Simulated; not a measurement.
Runs of the program on Mn3Si. The structure is cubic, space group Fm-3m (No. 225). The conventional cell has a = 5.722 Å, b = 5.722 Å, c = 5.722 Å, α = 90.00°, β = 90.00°, γ = 90.00°. Mn (site symmetry -43m) is surrounded by 4 Mn at 2.48 Å and 4 Si at 2.48 Å. Mn (site symmetry m-3m) has 8 Mn at 2.48 Å as nearest neighbours. Si (site symmetry m-3m) has 8 Mn at 2.48 Å as nearest neighbours.

```csv
spin,k mesh,gap on the mesh (eV),pressure (GPa),moment (μB)
"collinear, random start",8 × 8 × 8,none,-8.1,1.01
"collinear, ferromagnetic start",8 × 8 × 8,none,-8.1,1.01
off,8 × 8 × 8,none,-17.5,-
"collinear, antiferromagnetic start",8 × 8 × 8,none,-8.1,1.01
"collinear, ferrimagnetic start",8 × 8 × 8,none,-8.1,1.01
"non-collinear, random start",6 × 6 × 6,none,(a),1.02
```

Alike in all rows: task single point; level PBE; potentials or basis built-in PAW; cell as given; cutoff (eV) 420; smearing fermi-dirac 0.05 eV.

Task: Estimate the missing entries.

Result: (a) -8.2.

Caveats: the starting moments weren't kept (some runs).

A gap of «none» marks a metal or a gap under the smearing width.

Time and hardware: 6 timed runs behind this (PBE single point; inputs of 4 atoms) took 2.2 to 50 s of wall time each (median 19 s), on 2 threads of Arm Neoverse N1 or Arm Neoverse V1. The hosts were shared, and the program was a development build.
